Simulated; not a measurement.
Crystal: Li.

```
Li
1.0
    -1.75465    1.75465    1.75465
     1.75465   -1.75465    1.75465
     1.75465    1.75465   -1.75465
Li
1
Direct
  0.00000 0.00000 0.00000
```

```yaml
Program: an electronic-structure code
Task: relaxation of cell and atoms
Functional: BLYP
Dispersion: D3(BJ)
Potentials_or_basis: built-in PAW
Cutoff: "420 eV (not typed: the program's choice for these potentials)"
k_mesh: 11 × 11 × 11
Occupations: fermi-dirac, width 0.05 eV
Spin: no spin polarisation
```

At the start: volume 21.61 Å³/atom.

Question: Where does the relaxation end?

Answer: It ends after 6 steps and the volume is 15.72 Å³/atom (-27.3 %); space group Im-3m (No. 229, to 0.05 Å).

The path:
| step | energy change (eV) | largest force (eV/Å) | volume (Å³) |
| --- | --- | --- | --- |
| 1 | 0.0000 | 0.0000 | 21.61 |
| 2 | -0.0465 | 0.0000 | 19.18 |
| 3 | -0.0773 | 0.0000 | 16.41 |
| 4 | -0.0788 | 0.0000 | 15.56 |
| 5 | -0.0789 | 0.0000 | 15.72 |
| 6 | -0.0787 | 0.0000 | 15.72 |

Final structure:
```
Li
1.0
    -1.57796    1.57796    1.57796
     1.57796   -1.57796    1.57796
     1.57796    1.57796   -1.57796
Li
1
Direct
  0.00000 0.00000 0.00000
```

The cell as given is a measured one (21.61 Å³/atom); BLYP+D3(BJ) puts the equilibrium volume -27.3 % from it, thermal expansion not counted.

Caveat: the potentials were made for another functional, which shifts forces and pressure; the volume moved by over 15 %; the plane-wave basis is chosen anew once the cell has moved, so the energies of steps on either side of that aren't comparable; the volume moved by -27 % from the deposited cell, more than functionals usually miss; pairwise dispersion overbinds metals, which lowers pressure and volume.

The BLYP+D3(BJ) cell relaxation behind this took 1.8 s of wall time on 2 threads of Arm Neoverse V1, with a peak memory of 0.27 GiB. The command was `dft run input.yaml --threads 2 --pin off --max-ram 5120MiB --backend cpu --events-out ev --progress --plain --runs-dir out`. The host was shared, and the program was a development build.
